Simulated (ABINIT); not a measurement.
# HgS (F-43m) in ABINIT: a series of runs, part 2 of 2

ABINIT 10.8.3 (patched build). Earlier steps stand in the parts before.

## 4. Equation of state, PBE

Contents of run.abi:

```
# Datasets: one volume each
ndtset 7
getwfk -1
scalecart1 3*0.9795861087
scalecart2 3*0.9864848297
scalecart3 3*0.9932883884
scalecart4 3*1.0000000000
scalecart5 3*1.0066227096
scalecart6 3*1.0131594038
scalecart7 3*1.0196128224

# Pseudopotentials
pp_dirpath "./"
pseudos "Hg.GGA_PBE-JTH.xml, S.GGA_PBE-JTH.xml"

# Structure
acell 3*1.0
rprim
     0.0000000000     5.5290551817     5.5290551817
     5.5290551817     0.0000000000     5.5290551817
     5.5290551817     5.5290551817     0.0000000000
ntypat 2
znucl 80 16
natom 2
typat 1 2
xred
     0.0000000000     0.0000000000     0.0000000000
     0.7500000000     0.7500000000     0.7500000000

# Plane-wave basis
ecut 15.0
pawecutdg 30.0

# k points
kptopt 1
ngkpt 8 8 8
nshiftk 1
shiftk 0.0 0.0 0.0

# Exchange and correlation
ixc 11

# Bands and occupations
nband 13
occopt 3
tsmear 0.05 eV

# SCF cycle
nstep 100
tolvrs 1.0e-9

# Output
iomode 3
prtwf 1
prtden 0
prteig 0
prtebands 0
enunit 1
```

Potentials or basis: JTH PAW PBE v2.0.

On the command line:

```console
abinit run.abi > log 2>&1
```

run.abo:

```text
.Version 10.8.3 of ABINIT
 DATASET    1 : space group F-4 3 m (#216); Bravais cF (face-center cubic)
================================================================================
 Values of the parameters that define the memory need for DATASET  1.
     intxc =       0    ionmov =       0      iscf =      17    lmnmax =      18
     lnmax =       6     mgfft =      30  mpssoang =       3    mqgrid =    3001
     natom =       2  nloc_mem =       2    nspden =       1   nspinor =       1
    nsppol =       1      nsym =      24    n1xccc =       1    ntypat =       2
    occopt =       3   xclevel =       2
       mpw =         903          nfft =       27000          nkpt =          29
 PAW method is used; the additional fine FFT grid is defined by:
   mgfftf=        40    nfftf =     64000
================================================================================
================================================================================
[... 71 lines left out ...]
 DATASET    7 : space group F-4 3 m (#216); Bravais cF (face-center cubic)
================================================================================
 Values of the parameters that define the memory need for DATASET  7.
     intxc =       0    ionmov =       0      iscf =      17    lmnmax =      18
     lnmax =       6     mgfft =      30  mpssoang =       3    mqgrid =    3001
     natom =       2  nloc_mem =       2    nspden =       1   nspinor =       1
    nsppol =       1      nsym =      24    n1xccc =       1    ntypat =       2
    occopt =       3   xclevel =       2
       mpw =        1006          nfft =       27000          nkpt =          29
 PAW method is used; the additional fine FFT grid is defined by:
   mgfftf=        40    nfftf =     64000
================================================================================
================================================================================

--------------------------------------------------------------------------------
------------- Echo of variables that govern the present computation ------------
--------------------------------------------------------------------------------
 -outvars: echo values of preprocessed input variables --------
            acell      1.0000000000E+00  1.0000000000E+00  1.0000000000E+00 Bohr
              amu      2.00590000E+02  3.20660000E+01
             ecut      1.50000000E+01 Hartree
           enunit           1
           getwfk          -1
[... 148 lines left out ...]
 basis_size (lnmax)=  4 (lmn_size=  8), orbitals=   0   0   1   1
 Spheres core radius: rc_sph= 1.90380259
 Shapefunction is SIN type: shapef(r)=[sin(pi*r/rshp)/(pi*r/rshp)]**2
 Radius for shape functions =  1.40128485
 Compensation charge density is not taken into account in XC energy/potential

   8.28133943E+02                                ecore*ucvol(ha*bohr**3)
--------------------------------------------------------------------------------

[... 1283 lines left out ...]
-Cartesian components of stress tensor (GPa)         [Pressure=  6.2890E-01 GPa]
- sigma(1 1)= -6.28899950E-01  sigma(3 2)=  0.00000000E+00
- sigma(2 2)= -6.28899950E-01  sigma(3 1)=  0.00000000E+00
- sigma(3 3)= -6.28899950E-01  sigma(2 1)=  0.00000000E+00

== END DATASET(S) ==============================================================
================================================================================

 -outvars: echo values of variables after computation  --------
            acell      1.0000000000E+00  1.0000000000E+00  1.0000000000E+00 Bohr
           etotal1    -5.2546900505E+01
           etotal2    -5.2548922908E+01
           etotal3    -5.2550524751E+01
           etotal4    -5.2551754953E+01
           etotal5    -5.2552648862E+01
           etotal6    -5.2553251696E+01
           etotal7    -5.2553583994E+01
            fcart1    -0.0000000000E+00 -0.0000000000E+00 -0.0000000000E+00
                      -0.0000000000E+00 -0.0000000000E+00 -0.0000000000E+00
            fcart2    -0.0000000000E+00 -0.0000000000E+00 -0.0000000000E+00
                      -0.0000000000E+00 -0.0000000000E+00 -0.0000000000E+00
            fcart3    -0.0000000000E+00 -0.0000000000E+00 -0.0000000000E+00
                      -0.0000000000E+00 -0.0000000000E+00 -0.0000000000E+00
            fcart4     1.2174978973E-29  1.2174978973E-29 -3.6524936920E-29
                      -1.2174978973E-29 -1.2174978973E-29  3.6524936920E-29
            fcart5    -2.3433826334E-29 -1.2094878108E-29  4.7623582550E-29
                       2.3433826334E-29  1.2094878108E-29 -4.7623582550E-29
[... 38 lines left out ...]
                       0.0000000000E+00  0.0000000000E+00  0.0000000000E+00
           xangst1     0.0000000000E+00  0.0000000000E+00  0.0000000000E+00
                       4.2991830213E+00  4.2991830213E+00  4.2991830213E+00
           xangst2     0.0000000000E+00  0.0000000000E+00  0.0000000000E+00
                       4.3294599555E+00  4.3294599555E+00  4.3294599555E+00
           xangst3     0.0000000000E+00  0.0000000000E+00  0.0000000000E+00
                       4.3593192438E+00  4.3593192438E+00  4.3593192438E+00
           xangst4     0.0000000000E+00  0.0000000000E+00  0.0000000000E+00
                       4.3887749970E+00  4.3887749970E+00  4.3887749970E+00
           xangst5     0.0000000000E+00  0.0000000000E+00  0.0000000000E+00
                       4.4178405793E+00  4.4178405793E+00  4.4178405793E+00
           xangst6     0.0000000000E+00  0.0000000000E+00  0.0000000000E+00
                       4.4465286594E+00  4.4465286594E+00  4.4465286594E+00
           xangst7     0.0000000000E+00  0.0000000000E+00  0.0000000000E+00
                       4.4748512616E+00  4.4748512616E+00  4.4748512616E+00
             xred      0.0000000000E+00  0.0000000000E+00  0.0000000000E+00
                       7.5000000000E-01  7.5000000000E-01  7.5000000000E-01
 Calculation completed.
```

What came out:

- Equilibrium volume: 27.02 Å³/atom (rough: see the caveat)
- Bulk modulus: 50 GPa (rough)

Energy against volume, from the lowest point:
```
volume (Å³/atom)  energy (meV/atom)
          23.544              90.93
          24.045              63.42
          24.546              41.62
          25.047              24.89
          25.548              12.72
          26.049               4.52
          26.550               0.00
```

Caveat: the cutoff is too short for stress, so the log's stress isn't used; pressures at fixed basis lie under the slope of the energies; the minimum lies near or beyond the end of the volumes run.

## 5. Equation of state, revPBE+D3

run.abi: that of step 4 with these lines changed.

```diff
@@ -30,4 +30,4 @@
 # Plane-wave basis
-ecut 15.0
-pawecutdg 30.0
+ecut 544.227725 eV
+pawecutdg 40.0
 
@@ -40,3 +40,4 @@
 # Exchange and correlation
-ixc 11
+ixc 14
+vdw_xc 6
 
@@ -57,2 +58,2 @@
 prtebands 0
-enunit 1
+enunit 2
```

Potentials or basis: JTH PAW PBE v2.0.

On the command line:

```console
abinit run.abi > log 2>&1
```

run.abo:

```text
.Version 10.8.3 of ABINIT
 DATASET    1 : space group F-4 3 m (#216); Bravais cF (face-center cubic)
================================================================================
 Values of the parameters that define the memory need for DATASET  1.
     intxc =       0    ionmov =       0      iscf =      17    lmnmax =      18
     lnmax =       6     mgfft =      32  mpssoang =       3    mqgrid =    3001
     natom =       2  nloc_mem =       2    nspden =       1   nspinor =       1
    nsppol =       1      nsym =      24    n1xccc =       1    ntypat =       2
    occopt =       3   xclevel =       2
       mpw =        1374          nfft =       32768          nkpt =          29
 PAW method is used; the additional fine FFT grid is defined by:
   mgfftf=        45    nfftf =     91125
================================================================================
================================================================================
[... 71 lines left out ...]
 DATASET    7 : space group F-4 3 m (#216); Bravais cF (face-center cubic)
================================================================================
 Values of the parameters that define the memory need for DATASET  7.
     intxc =       0    ionmov =       0      iscf =      17    lmnmax =      18
     lnmax =       6     mgfft =      36  mpssoang =       3    mqgrid =    3001
     natom =       2  nloc_mem =       2    nspden =       1   nspinor =       1
    nsppol =       1      nsym =      24    n1xccc =       1    ntypat =       2
    occopt =       3   xclevel =       2
       mpw =        1543          nfft =       46656          nkpt =          29
 PAW method is used; the additional fine FFT grid is defined by:
   mgfftf=        48    nfftf =    110592
================================================================================
================================================================================

--------------------------------------------------------------------------------
------------- Echo of variables that govern the present computation ------------
--------------------------------------------------------------------------------
 -outvars: echo values of preprocessed input variables --------
            acell      1.0000000000E+00  1.0000000000E+00  1.0000000000E+00 Bohr
              amu      2.00590000E+02  3.20660000E+01
             ecut      2.00000000E+01 Hartree
           enunit           2
[... 1369 lines left out ...]

 getcut : COMMENT -
  Note that boxcut > 2.2 ; recall that boxcut=Gcut(box)/Gcut(sphere) = 2
  is sufficient for exact treatment of convolution.
  Such a large boxcut is a waste : you could raise ecut
  e.g. ecut=   25.154306 Hartrees makes boxcut=2

 Fine grid specifications (used for densities):

 getcut: wavevector=  0.0000  0.0000  0.0000  ngfft=  48  48  48
         ecut(hartree)=     40.000   => boxcut(ratio)=   2.11468
--------------------------------------------------------------------------------
[... 158 lines left out ...]
-Cartesian components of stress tensor (GPa)         [Pressure= -2.5620E+00 GPa]
- sigma(1 1)=  2.56196271E+00  sigma(3 2)=  0.00000000E+00
- sigma(2 2)=  2.56196271E+00  sigma(3 1)=  0.00000000E+00
- sigma(3 3)=  2.56196271E+00  sigma(2 1)=  0.00000000E+00

== END DATASET(S) ==============================================================
================================================================================

 -outvars: echo values of variables after computation  --------
            acell      1.0000000000E+00  1.0000000000E+00  1.0000000000E+00 Bohr
           etotal1    -5.2517504196E+01
           etotal2    -5.2518488150E+01
           etotal3    -5.2519112149E+01
           etotal4    -5.2519398185E+01
           etotal5    -5.2519402306E+01
           etotal6    -5.2519154712E+01
           etotal7    -5.2518690332E+01
            fcart1    -0.0000000000E+00 -0.0000000000E+00 -0.0000000000E+00
                      -0.0000000000E+00 -0.0000000000E+00 -0.0000000000E+00
            fcart2     9.2563351762E-30 -6.1708901174E-30  6.1708901174E-30
                      -9.2563351762E-30  6.1708901174E-30 -6.1708901174E-30
            fcart3     3.0643112100E-30 -2.6664285484E-47 -3.0643112100E-30
                      -3.0643112100E-30  2.6664285484E-47  3.0643112100E-30
            fcart4    -1.8262468460E-29  6.0874894866E-30  6.0874894866E-30
                       1.8262468460E-29 -6.0874894866E-30 -6.0874894866E-30
            fcart5    -4.2332073377E-29  1.2094878108E-29  1.8142317162E-29
                       4.2332073377E-29 -1.2094878108E-29 -1.8142317162E-29
[... 38 lines left out ...]
                       0.0000000000E+00  0.0000000000E+00  0.0000000000E+00
           xangst1     0.0000000000E+00  0.0000000000E+00  0.0000000000E+00
                       4.2991830213E+00  4.2991830213E+00  4.2991830213E+00
           xangst2     0.0000000000E+00  0.0000000000E+00  0.0000000000E+00
                       4.3294599555E+00  4.3294599555E+00  4.3294599555E+00
           xangst3     0.0000000000E+00  0.0000000000E+00  0.0000000000E+00
                       4.3593192438E+00  4.3593192438E+00  4.3593192438E+00
           xangst4     0.0000000000E+00  0.0000000000E+00  0.0000000000E+00
                       4.3887749970E+00  4.3887749970E+00  4.3887749970E+00
           xangst5     0.0000000000E+00  0.0000000000E+00  0.0000000000E+00
                       4.4178405793E+00  4.4178405793E+00  4.4178405793E+00
           xangst6     0.0000000000E+00  0.0000000000E+00  0.0000000000E+00
                       4.4465286594E+00  4.4465286594E+00  4.4465286594E+00
           xangst7     0.0000000000E+00  0.0000000000E+00  0.0000000000E+00
                       4.4748512616E+00  4.4748512616E+00  4.4748512616E+00
             xred      0.0000000000E+00  0.0000000000E+00  0.0000000000E+00
                       7.5000000000E-01  7.5000000000E-01  7.5000000000E-01
 Calculation completed.
```

What came out:

- Equilibrium volume: 25.30 Å³/atom
- Bulk modulus: 59 GPa
- Pressure derivative of the bulk modulus: 5.7 (rough: it moves with the points fitted)

Energy against volume, from the lowest point:
| volume (Å³/atom) | energy (meV/atom) |
| --- | --- |
| 23.544 | 25.83 |
| 24.045 | 12.44 |
| 24.546 | 3.95 |
| 25.047 | 0.06 |
| 25.548 | 0.00 |
| 26.049 | 3.37 |
| 26.550 | 9.69 |

Caveat: pressures at fixed basis lie under the slope of the energies; the PAW data sets were made with another functional, which shifts forces and pressure a little. Zero-point motion and thermal expansion aren't in these numbers.

## 6. Overview

| task | level | potentials or basis | cutoff (eV) | fine-grid cutoff | gap on the mesh (eV) | pressure (GPa) |
| --- | --- | --- | --- | --- | --- | --- |
| band structure | OLYP | PseudoDojo NC SR PBE v0.4.1 standard | 898 | - | none | 5.7 |
| band structure | PBEsol | JTH PAW PBE v2.0 | 544 | 1088.46 eV | none | 1.0 |
| equation of state | PBE | JTH PAW PBE v2.0 | 408 | 816.342 eV | - | - |
| equation of state | revPBE+D3 | JTH PAW PBE v2.0 | 544 | 1088.46 eV | - | - |

Alike in all rows: no spin polarisation; cell as given; k mesh 8 × 8 × 8; smearing fermi-dirac 0.05 eV.

Caveats: spin-orbit coupling is left out, which moves the levels of the heavy elements (some runs); the PAW data sets were made with another functional, which shifts forces and pressure a little (some runs); pressures at fixed basis lie under the slope of the energies (some runs); the potentials were made for another functional, which shifts forces and pressure (some runs); the minimum lies near or beyond the end of the volumes run (some runs).

Total energies depend on the potentials used, so only differences within one code and one set of settings carry meaning.
